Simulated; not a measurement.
A relaxation computed with an electronic-structure code, from input to last step.

```yaml
crystal:
  lattice:
    - [-4.5481928018, -4.5481928018, 4.5481928018]
    - [4.5481928018, -4.5481928018, -4.5481928018]
    - [4.5481928018, 4.5481928018, 4.5481928018]
  atoms:
    - { symbol: Tl, position: [0.25, 0.5, 0.25] }
    - { symbol: B, position: [0.0, 0.5, 0.5] }
    - { symbol: B, position: [0.5, 0.25, 0.25] }
    - { symbol: B, position: [0.25, 0.25, 0.5] }
    - { symbol: B, position: [0.0, 0.25, 0.75] }
    - { symbol: B, position: [0.75, 0.5, 0.75] }
    - { symbol: B, position: [0.5, 0.5, 0.0] }
    - { symbol: B, position: [0.0, 0.75, 0.25] }
    - { symbol: B, position: [0.75, 0.0, 0.25] }
    - { symbol: B, position: [0.5, 0.0, 0.5] }
    - { symbol: B, position: [0.25, 0.0, 0.75] }
    - { symbol: B, position: [0.0, 0.0, 0.0] }
    - { symbol: B, position: [0.75, 0.25, 0.0] }
    - { symbol: B, position: [0.75, 0.75, 0.5] }
    - { symbol: B, position: [0.5, 0.75, 0.75] }
    - { symbol: B, position: [0.25, 0.75, 0.0] }
    - { symbol: P, position: [0.25, 0.75, 0.25] }
    - { symbol: P, position: [0.0, 0.75, 0.5] }
    - { symbol: P, position: [0.5, 0.5, 0.25] }
    - { symbol: P, position: [0.25, 0.5, 0.5] }
    - { symbol: P, position: [0.0, 0.5, 0.75] }
    - { symbol: P, position: [0.75, 0.75, 0.75] }
    - { symbol: P, position: [0.5, 0.75, 0.0] }
    - { symbol: P, position: [0.0, 0.0, 0.25] }
    - { symbol: P, position: [0.75, 0.25, 0.25] }
    - { symbol: P, position: [0.5, 0.25, 0.5] }
    - { symbol: P, position: [0.25, 0.25, 0.75] }
    - { symbol: P, position: [0.0, 0.25, 0.0] }
    - { symbol: P, position: [0.75, 0.5, 0.0] }
    - { symbol: P, position: [0.75, 0.0, 0.5] }
    - { symbol: P, position: [0.5, 0.0, 0.75] }
    - { symbol: P, position: [0.25, 0.0, 0.0] }
  host:
    lattice:
      - [0.0, 2.2740964009, 2.2740964009]
      - [2.2740964009, 0.0, 2.2740964009]
      - [2.2740964009, 2.2740964009, 0.0]
    atoms:
      - { symbol: B, position: [0.0, 0.0, 0.0] }
      - { symbol: P, position: [0.25, 0.25, 0.25] }
basis:
  ecutwfc: 420
  xc_grid: 2
kpoints:
  mp_grid: { grid: [3, 3, 3], shift: [0.0, 0.0, 0.0] }
hamiltonian:
  xc: pbe
scf:
  occupations: { method: gaussian, width: 0.01 }
output:
  forces: true
  stress: false
  eigenvalues: true
  charged_corrections:
    defect_position: [0.25, 0.5, 0.25]
    epsilon: [[9.2563, 0.0, 0.0], [0.0, 9.2563, 0.0], [0.0, 0.0, 9.2563]]
  write_density: true
  write_potential: true
  elf: true
  volumetric_format: npy
relax:
  adjacent_minimum: "off"
  f_tol: 0.025
  max_steps: 45
```

```bash
dft run input.yaml --threads 4 --pin off --max-ram 8192MiB --backend cpu --events-out ev --progress --plain --runs-dir out
```

Theory: DFT PBE, scalar-relativistic, plane waves, PAW.

The cell holds a point defect: Tl on a B site (a), neutral.

Of 6 frames 6 are shown, positions in Å and forces in eV/Å; the SCF threshold varies from step to step.

```xyz
32
Lattice="-4.5482 -4.5482 4.5482 4.5482 -4.5482 -4.5482 4.5482 4.5482 4.5482" Properties=species:S:1:pos:R:3:forces:R:3 pbc="T T T" step=1 free_energy_over_end_meV_per_atom=304.42
Tl    2.2741   -2.2741    0.0000    0.0000    0.0000    0.0000
B     4.5482    0.0000    0.0000    0.1448    0.1448    0.2018
B     0.0000   -2.2741    2.2741   -0.1448   -0.2018    0.1448
B     2.2741    0.0000    2.2741    0.2018    0.1448    0.1448
B     4.5482    2.2741    2.2741   -0.1448    0.2018   -0.1448
B     2.2741   -2.2741    4.5482    0.0000    0.0000    0.0000
B     0.0000   -4.5482    0.0000   -0.1448   -0.1448    0.2018
B     4.5482   -2.2741   -2.2741    0.1448   -0.2018   -0.1448
B    -2.2741   -2.2741    4.5482    0.0000    0.0000    0.0000
B     0.0000    0.0000    4.5482    0.1448   -0.1448   -0.2018
B     2.2741    2.2741    4.5482    0.0000    0.0000    0.0000
B     0.0000    0.0000    0.0000   -0.1448    0.1448   -0.2018
B    -2.2741   -4.5482    2.2741   -0.2018    0.1448   -0.1448
B     2.2741   -4.5482    2.2741   -0.2018   -0.1448    0.1448
B     4.5482   -2.2741    2.2741    0.1448    0.2018    0.1448
B     2.2741   -4.5482   -2.2741    0.2018   -0.1448   -0.1448
P     3.4111   -3.4111   -1.1370    9.0952   -9.0952   -9.0952
P     5.6852   -1.1370   -1.1370    0.1314   -0.0427    0.0427
P     1.1370   -3.4111    1.1370   -9.0952   -9.0952    9.0952
P     3.4111   -1.1370    1.1370    9.0952    9.0952    9.0952
P     5.6852    1.1370    1.1370    0.0427    0.0427   -0.1314
P     3.4111   -3.4111    3.4111   -0.0427    0.0427    0.1314
P     1.1370   -5.6852   -1.1370    0.0427   -0.1314    0.0427
P     1.1370    1.1370    1.1370    0.0427    0.1314   -0.0427
P    -1.1370   -3.4111    3.4111   -0.0427    0.1314    0.0427
P     1.1370   -1.1370    3.4111    0.0427   -0.0427    0.1314
P     3.4111    1.1370    3.4111   -0.1314    0.0427    0.0427
P     1.1370   -1.1370   -1.1370   -9.0952    9.0952   -9.0952
P    -1.1370   -5.6852    1.1370   -0.0427   -0.0427   -0.1314
P    -1.1370   -1.1370    5.6852   -0.0427   -0.1314   -0.0427
P     1.1370    1.1370    5.6852    0.1314    0.0427   -0.0427
P    -1.1370   -1.1370    1.1370   -0.1314   -0.0427   -0.0427
32
Lattice="-4.5482 -4.5482 4.5482 4.5482 -4.5482 -4.5482 4.5482 4.5482 4.5482" Properties=species:S:1:pos:R:3:forces:R:3 pbc="T T T" step=2 free_energy_over_end_meV_per_atom=64.71
Tl    2.2741   -2.2741    0.0000    0.0000    0.0000    0.0000
B     4.5623    0.0141   -0.0032    0.3509    0.3509    0.1957
B    -0.0141   -2.2708    2.2882   -0.3509   -0.1957    0.3509
B     2.2708    0.0141    2.2882    0.1957    0.3509    0.3509
B     4.5341    2.2708    2.2600   -0.3509    0.1957   -0.3509
B     2.2741   -2.2741    4.5482    0.0000    0.0000    0.0000
B    -0.0141   -4.5623   -0.0032   -0.3509   -0.3509    0.1957
B     4.5623   -2.2708   -2.2882    0.3509   -0.1957   -0.3509
B    -2.2741   -2.2741    4.5482    0.0000    0.0000    0.0000
B     0.0141   -0.0141    4.5514    0.3509   -0.3509   -0.1957
B     2.2741    2.2741    4.5482    0.0000    0.0000    0.0000
B    -0.0141    0.0141    0.0032   -0.3509    0.3509   -0.1957
B    -2.2708   -4.5341    2.2600   -0.1957    0.3509   -0.3509
B     2.2773   -4.5623    2.2882   -0.1957   -0.3509    0.3509
B     4.5623   -2.2773    2.2882    0.3509    0.1957    0.3509
B     2.2708   -4.5623   -2.2882    0.1957   -0.3509   -0.3509
P     3.5212   -3.5212   -1.2471    2.9841   -2.9841   -2.9841
P     5.6864   -1.1402   -1.1339    0.2876   -0.2952    0.2952
P     1.0270   -3.5212    1.2471   -2.9841   -2.9841    2.9841
P     3.5212   -1.0270    1.2471    2.9841    2.9841    2.9841
P     5.6884    1.1402    1.1359    0.2952    0.2952   -0.2876
P     3.4080   -3.4080    3.4123   -0.2952    0.2952    0.2876
P     1.1402   -5.6864   -1.1339    0.2952   -0.2876    0.2952
P     1.1402    1.1382    1.1339    0.2952    0.2876   -0.2952
P    -1.1402   -3.4100    3.4143   -0.2952    0.2876    0.2952
P     1.1402   -1.1402    3.4123    0.2952   -0.2952    0.2876
P     3.4100    1.1402    3.4143   -0.2876    0.2952    0.2952
P     1.0270   -1.0270   -1.2471   -2.9841    2.9841   -2.9841
P    -1.1402   -5.6884    1.1359   -0.2952   -0.2952   -0.2876
P    -1.1402   -1.1382    5.6821   -0.2952   -0.2876   -0.2952
P     1.1382    1.1402    5.6821    0.2876    0.2952   -0.2952
P    -1.1382   -1.1402    1.1339   -0.2876   -0.2952   -0.2952
32
Lattice="-4.5482 -4.5482 4.5482 4.5482 -4.5482 -4.5482 4.5482 4.5482 4.5482" Properties=species:S:1:pos:R:3:forces:R:3 pbc="T T T" step=3 free_energy_over_end_meV_per_atom=8.97
Tl    2.2741   -2.2741    0.0000    0.0000    0.0000    0.0000
B     4.5936    0.0454    0.0169    0.0774    0.0774    0.0212
B    -0.0454   -2.2910    2.3195   -0.0774   -0.0212    0.0774
B     2.2910    0.0454    2.3195    0.0212    0.0774    0.0774
B     4.5028    2.2910    2.2287   -0.0774    0.0212   -0.0774
B     2.2741   -2.2741    4.5482    0.0000    0.0000    0.0000
B    -0.0454   -4.5936    0.0169   -0.0774   -0.0774    0.0212
B     4.5936   -2.2910   -2.3195    0.0774   -0.0212   -0.0774
B    -2.2741   -2.2741    4.5482    0.0000    0.0000    0.0000
B     0.0454   -0.0454    4.5313    0.0774   -0.0774   -0.0212
B     2.2741    2.2741    4.5482    0.0000    0.0000    0.0000
B    -0.0454    0.0454   -0.0169   -0.0774    0.0774   -0.0212
B    -2.2910   -4.5028    2.2287   -0.0212    0.0774   -0.0774
B     2.2572   -4.5936    2.3195   -0.0212   -0.0774    0.0774
B     4.5936   -2.2572    2.3195    0.0774    0.0212    0.0774
B     2.2910   -4.5936   -2.3195    0.0212   -0.0774   -0.0774
P     3.5869   -3.5869   -1.3128    1.0251   -1.0251   -1.0251
P     5.6803   -1.1678   -1.1063    0.2465    0.0378   -0.0378
P     0.9613   -3.5869    1.3128   -1.0251   -1.0251    1.0251
P     3.5869   -0.9613    1.3128    1.0251    1.0251    1.0251
P     5.7160    1.1678    1.1420   -0.0378   -0.0378   -0.2465
P     3.3804   -3.3804    3.4062    0.0378   -0.0378    0.2465
P     1.1678   -5.6803   -1.1063   -0.0378   -0.2465   -0.0378
P     1.1678    1.1321    1.1063   -0.0378    0.2465    0.0378
P    -1.1678   -3.4161    3.4419    0.0378    0.2465   -0.0378
P     1.1678   -1.1678    3.4062   -0.0378    0.0378    0.2465
P     3.4161    1.1678    3.4419   -0.2465   -0.0378   -0.0378
P     0.9613   -0.9613   -1.3128   -1.0251    1.0251   -1.0251
P    -1.1678   -5.7160    1.1420    0.0378    0.0378   -0.2465
P    -1.1678   -1.1321    5.6544    0.0378   -0.2465    0.0378
P     1.1321    1.1678    5.6544    0.2465   -0.0378    0.0378
P    -1.1321   -1.1678    1.1063   -0.2465    0.0378    0.0378
32
Lattice="-4.5482 -4.5482 4.5482 4.5482 -4.5482 -4.5482 4.5482 4.5482 4.5482" Properties=species:S:1:pos:R:3:forces:R:3 pbc="T T T" step=4 free_energy_over_end_meV_per_atom=0.19
Tl    2.2741   -2.2741    0.0000    0.0000    0.0000    0.0000
B     4.6027    0.0545    0.0100    0.0123    0.0123   -0.0207
B    -0.0545   -2.2841    2.3286   -0.0123    0.0207    0.0123
B     2.2841    0.0545    2.3286   -0.0207    0.0123    0.0123
B     4.4937    2.2841    2.2196   -0.0123   -0.0207   -0.0123
B     2.2741   -2.2741    4.5482    0.0000    0.0000    0.0000
B    -0.0545   -4.6027    0.0100   -0.0123   -0.0123   -0.0207
B     4.6027   -2.2841   -2.3286    0.0123    0.0207   -0.0123
B    -2.2741   -2.2741    4.5482    0.0000    0.0000    0.0000
B     0.0545   -0.0545    4.5382    0.0123   -0.0123    0.0207
B     2.2741    2.2741    4.5482    0.0000    0.0000    0.0000
B    -0.0545    0.0545   -0.0100   -0.0123    0.0123    0.0207
B    -2.2841   -4.4937    2.2196    0.0207    0.0123   -0.0123
B     2.2641   -4.6027    2.3286    0.0207   -0.0123    0.0123
B     4.6027   -2.2641    2.3286    0.0123   -0.0207    0.0123
B     2.2841   -4.6027   -2.3286   -0.0207   -0.0123   -0.0123
P     3.6245   -3.6245   -1.3504    0.1370   -0.1370   -0.1370
P     5.6954   -1.1696   -1.1045   -0.0583    0.0107   -0.0107
P     0.9237   -3.6245    1.3504   -0.1370   -0.1370    0.1370
P     3.6245   -0.9237    1.3504    0.1370    0.1370    0.1370
P     5.7178    1.1696    1.1269   -0.0107   -0.0107    0.0583
P     3.3786   -3.3786    3.4213    0.0107   -0.0107   -0.0583
P     1.1696   -5.6954   -1.1045   -0.0107    0.0583   -0.0107
P     1.1696    1.1472    1.1045   -0.0107   -0.0583    0.0107
P    -1.1696   -3.4010    3.4437    0.0107   -0.0583   -0.0107
P     1.1696   -1.1696    3.4213   -0.0107    0.0107   -0.0583
P     3.4010    1.1696    3.4437    0.0583   -0.0107   -0.0107
P     0.9237   -0.9237   -1.3504   -0.1370    0.1370   -0.1370
P    -1.1696   -5.7178    1.1269    0.0107    0.0107    0.0583
P    -1.1696   -1.1472    5.6527    0.0107    0.0583    0.0107
P     1.1472    1.1696    5.6527   -0.0583   -0.0107    0.0107
P    -1.1472   -1.1696    1.1045    0.0583    0.0107    0.0107
32
Lattice="-4.5482 -4.5482 4.5482 4.5482 -4.5482 -4.5482 4.5482 4.5482 4.5482" Properties=species:S:1:pos:R:3:forces:R:3 pbc="T T T" step=5 free_energy_over_end_meV_per_atom=0.01
Tl    2.2741   -2.2741    0.0000    0.0000    0.0000    0.0000
B     4.6045    0.0563    0.0093    0.0010    0.0010    0.0160
B    -0.0563   -2.2834    2.3304   -0.0010   -0.0160    0.0010
B     2.2834    0.0563    2.3304    0.0160    0.0010    0.0010
B     4.4919    2.2834    2.2178   -0.0010    0.0160   -0.0010
B     2.2741   -2.2741    4.5482    0.0000    0.0000    0.0000
B    -0.0563   -4.6045    0.0093   -0.0010   -0.0010    0.0160
B     4.6045   -2.2834   -2.3304    0.0010   -0.0160   -0.0010
B    -2.2741   -2.2741    4.5482    0.0000    0.0000    0.0000
B     0.0563   -0.0563    4.5389    0.0010   -0.0010   -0.0160
B     2.2741    2.2741    4.5482    0.0000    0.0000    0.0000
B    -0.0563    0.0563   -0.0093   -0.0010    0.0010   -0.0160
B    -2.2834   -4.4919    2.2178   -0.0160    0.0010   -0.0010
B     2.2648   -4.6045    2.3304   -0.0160   -0.0010    0.0010
B     4.6045   -2.2648    2.3304    0.0010    0.0160    0.0010
B     2.2834   -4.6045   -2.3304    0.0160   -0.0010   -0.0010
P     3.6315   -3.6315   -1.3574   -0.0109    0.0109    0.0109
P     5.6922   -1.1703   -1.1038    0.0399    0.0002   -0.0002
P     0.9167   -3.6315    1.3574    0.0109    0.0109   -0.0109
P     3.6315   -0.9167    1.3574   -0.0109   -0.0109   -0.0109
P     5.7185    1.1703    1.1301   -0.0002   -0.0002   -0.0399
P     3.3779   -3.3779    3.4181    0.0002   -0.0002    0.0399
P     1.1703   -5.6922   -1.1038   -0.0002   -0.0399   -0.0002
P     1.1703    1.1440    1.1038   -0.0002    0.0399    0.0002
P    -1.1703   -3.4042    3.4444    0.0002    0.0399   -0.0002
P     1.1703   -1.1703    3.4181   -0.0002    0.0002    0.0399
P     3.4042    1.1703    3.4444   -0.0399   -0.0002   -0.0002
P     0.9167   -0.9167   -1.3574    0.0109   -0.0109    0.0109
P    -1.1703   -5.7185    1.1301    0.0002    0.0002   -0.0399
P    -1.1703   -1.1440    5.6520    0.0002   -0.0399    0.0002
P     1.1440    1.1703    5.6520    0.0399   -0.0002    0.0002
P    -1.1440   -1.1703    1.1038   -0.0399    0.0002    0.0002
32
Lattice="-4.5482 -4.5482 4.5482 4.5482 -4.5482 -4.5482 4.5482 4.5482 4.5482" Properties=species:S:1:pos:R:3:forces:R:3 pbc="T T T" step=6 free_energy_over_end_meV_per_atom=0.00
Tl    2.2741   -2.2741    0.0000    0.0000    0.0000    0.0000
B     4.6044    0.0562    0.0094   -0.0002   -0.0002    0.0000
B    -0.0562   -2.2835    2.3303    0.0002    0.0000   -0.0002
B     2.2835    0.0562    2.3303    0.0000   -0.0002   -0.0002
B     4.4920    2.2835    2.2179    0.0002    0.0000    0.0002
B     2.2741   -2.2741    4.5482    0.0000    0.0000    0.0000
B    -0.0562   -4.6044    0.0094    0.0002    0.0002    0.0000
B     4.6044   -2.2835   -2.3303   -0.0002    0.0000    0.0002
B    -2.2741   -2.2741    4.5482    0.0000    0.0000    0.0000
B     0.0562   -0.0562    4.5388   -0.0002    0.0002    0.0000
B     2.2741    2.2741    4.5482    0.0000    0.0000    0.0000
B    -0.0562    0.0562   -0.0094    0.0002   -0.0002    0.0000
B    -2.2835   -4.4920    2.2179    0.0000   -0.0002    0.0002
B     2.2647   -4.6044    2.3303    0.0000    0.0002   -0.0002
B     4.6044   -2.2647    2.3303   -0.0002    0.0000   -0.0002
B     2.2835   -4.6044   -2.3303    0.0000    0.0002    0.0002
P     3.6310   -3.6310   -1.3569    0.0005   -0.0005   -0.0005
P     5.6936   -1.1701   -1.1040    0.0002   -0.0001    0.0001
P     0.9172   -3.6310    1.3569   -0.0005   -0.0005    0.0005
P     3.6310   -0.9172    1.3569    0.0005    0.0005    0.0005
P     5.7183    1.1701    1.1287    0.0001    0.0001   -0.0002
P     3.3781   -3.3781    3.4195   -0.0001    0.0001    0.0002
P     1.1701   -5.6936   -1.1040    0.0001   -0.0002    0.0001
P     1.1701    1.1454    1.1040    0.0001    0.0002   -0.0001
P    -1.1701   -3.4028    3.4442   -0.0001    0.0002    0.0001
P     1.1701   -1.1701    3.4195    0.0001   -0.0001    0.0002
P     3.4028    1.1701    3.4442   -0.0002    0.0001    0.0001
P     0.9172   -0.9172   -1.3569   -0.0005    0.0005   -0.0005
P    -1.1701   -5.7183    1.1287   -0.0001   -0.0001   -0.0002
P    -1.1701   -1.1454    5.6522   -0.0001   -0.0002   -0.0001
P     1.1454    1.1701    5.6522    0.0002    0.0001   -0.0001
P    -1.1454   -1.1701    1.1040   -0.0002   -0.0001   -0.0001
```

It took 22 s on 4 threads of INTEL(R) XEON(R) PLATINUM 8581C CPU @ 2.10GHz (Emerald Rapids) (shared host), peak memory 1.1 GiB.

Spin–orbit coupling is left out, which can shift energies with elements as heavy as these.